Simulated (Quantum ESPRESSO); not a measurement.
**NiS under changes of volume**

One of the cells (13.562 Å³/atom); the others are scaled copies at fixed shape and fractional positions:

```
Ni S
1.0
     3.42500    0.00000    0.00000
    -1.71250    2.96614    0.00000
     0.00000    0.00000    5.34000
Ni S
2 2
Direct
  0.00000 0.00000 0.50000
  0.00000 0.00000 0.00000
  0.66667 0.33333 0.75000
  0.33333 0.66667 0.25000
```

* Program: Quantum ESPRESSO 7.5
* Functional: PBEsol
* Potentials or basis: GBRV 1.5 PBEsol
* Cutoff: 612 eV
* Density cutoff: 4898 eV
* k mesh: 9 × 9 × 5
* Occupations: fermi-dirac, width 0.05 eV
* Spin: collinear spin, ferromagnetic start
* Starting moments: [1.0, 1.0, 0.0, 0.0] μB

```csv
volume (Å³/atom),energy over the lowest point (meV/atom),pressure (GPa)
12.749,0.00,0.1
13.020,2.37,-3.1
13.291,?,?
13.562,21.79,-8.4
13.834,37.77,-10.6
14.105,57.30,-12.6
14.376,79.96,-14.4
```

Problem. What does the run at 13.291 Å³/atom give?

Solution. Energy over the lowest point 9.82 meV/atom; pressure -5.9 GPa.

Worked out: A Birch-Murnaghan fit of order 3 (a polynomial in V^(-2/3)) to the other rows has its minimum at 12.77 Å³/atom with B0 = V·E''(V) = 157 GPa and B' = 4.6 at fixed shape and positions, which overstates the stiffness. It gives 9.83 meV/atom at 13.291 Å³/atom, against the run's 9.82, and -dE/dV = -5.8 GPa, against -5.9.

Energies are extrapolated to zero smearing.

Run times: 7 timed runs behind this (PBEsol single point; inputs of 4 atoms) needed 2.8 to 3.3 min of wall time each (median 3.1 min), on 2 MPI ranks of Intel Xeon at 2.5 GHz (Skylake/Cascade Lake). Launch command: `OMP_NUM_THREADS=1 mpirun -n 2 pw.x -nk 2 -in pw.in > pw.out`. The hosts were shared, so the times are rough.
